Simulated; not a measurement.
The system is MgAl2C2.

```xyz
5
Lattice="3.3770 0.0000 0.0000 -1.6885 2.9246 0.0000 0.0000 0.0000 5.8170" Properties=species:S:1:pos:R:3 pbc="T T T"
Al    1.6885    0.9749    3.6222
Al    0.0000    1.9497    2.1948
Mg    0.0000    0.0000    0.0000
C     1.6885    0.9749    1.5438
C     0.0000    1.9497    4.2732
```

Base run:

* Program: an electronic-structure code
* Functional: LDA
* Potentials or basis: built-in PAW
* Cutoff: 420 eV (not typed: the program's choice for these potentials)
* k mesh: 7 × 7 × 4
* Occupations: fermi-dirac, width 0.05 eV
* Spin: no spin polarisation

Its results: band gap on the k mesh 1.64 eV, indirect (least direct gap 2.55 eV); pressure -3.6 GPa; largest force 2.994 eV/Å.

Task: After a change of settings the same cell gave: band gap on the k mesh 1.67 eV, indirect (least direct gap 2.57 eV); pressure 5.5 GPa; largest force 3.091 eV/Å. Which change was it?
A. functional from LDA to BLYP
B. functional from LDA to revPBE
C. functional from LDA to PBE
D. functional from LDA to PBEsol

Result: B.

revPBE binds less tightly than LDA, so the same cell stands under more pressure.

Caveats: the PAW data sets come from PBE, with cores solved anew for the run's functional, which leaves a small shift of forces and pressure; forces of over 1 eV/Å show positions far from the minimum, so gaps and moduli don't describe the material at rest; the k mesh misses the band edges, so the gap on the mesh is wider than the one along the path (some runs).

Timing: 7 timed runs behind this (inputs of 5 atoms) took 2.8 to 7 s of wall time each (median 3 s), on 2 threads of Arm Neoverse V1. Of these: PBE band structure, 2.8 s; PBEsol band structure, 2.9 s; BLYP band structure, 3 s; LDA band structure, 3.9 s; revPBE band structure, 4 s. The times give a sense of scale, and aren't a controlled comparison. The hosts were shared, and the program was a development build.
